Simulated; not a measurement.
Band transport in AlGaAs2

Method: DFT LDA, scalar-relativistic, plane waves, PAW. Plane waves to 420 eV; Γ-centred k mesh 12×12×12; Gaussian smearing of 0.02 eV. No spin polarisation.

Equilibrium structure at this level:
```yaml
crystal:
  lattice:
    - [1.98616, 1.14671, 6.48533]
    - [-1.98616, 1.14671, 6.48533]
    - [0.00000, -2.29342, 6.48533]
  atoms:
    - { symbol: Al, position: [0.99974, 0.99974, 0.99974] }
    - { symbol: Ga, position: [0.50017, 0.50017, 0.50017] }
    - { symbol: As, position: [0.12509, 0.12509, 0.12509] }
    - { symbol: As, position: [0.62501, 0.62501, 0.62501] }
```

Constant relaxation time and rigid bands. The levels are interpolated over the whole zone and filled by a Fermi function at the stated temperature, with the chemical potential set by the electron count. The Kohn–Sham gap on the mesh is 0.86 eV and isn't corrected.

Problem. Give the Seebeck coefficient (μV/K; xx, yy, zz) and the conductivity masses (m_e; principal values, sorted) at 600 K against doping (cm⁻³).

Solution.
| doping | S | m* |
| --- | --- | --- |
| n 1e18 | -271 -271 -264 | 0.08 0.08 0.14 |
| n 1e19 | -135 -135 -140 | 0.10 0.10 0.19 |
| n 1e20 | -126 -126 -160 | 0.20 0.20 0.31 |
| n 1e21 | -76 -76 -80 | 0.32 0.32 0.38 |
| p 1e18 | 632 632 645 | 0.42 0.42 0.50 |
| p 1e19 | 434 434 447 | 0.42 0.42 0.50 |
| p 1e20 | 241 241 251 | 0.43 0.43 0.49 |
| p 1e21 | 85 85 86 | 0.48 0.48 0.51 |

Problem. At 10¹⁸ cm⁻³, which carrier is lighter?

Solution. Electrons, 0.09 against 0.45 m_e (harmonic means of the principal values).

Whether AlGaAs2 exists in this form wasn't checked.

Cost: 1 run of about 14 core-minutes, on Intel Xeon 6975P-C (Granite Rapids) (shared hosts).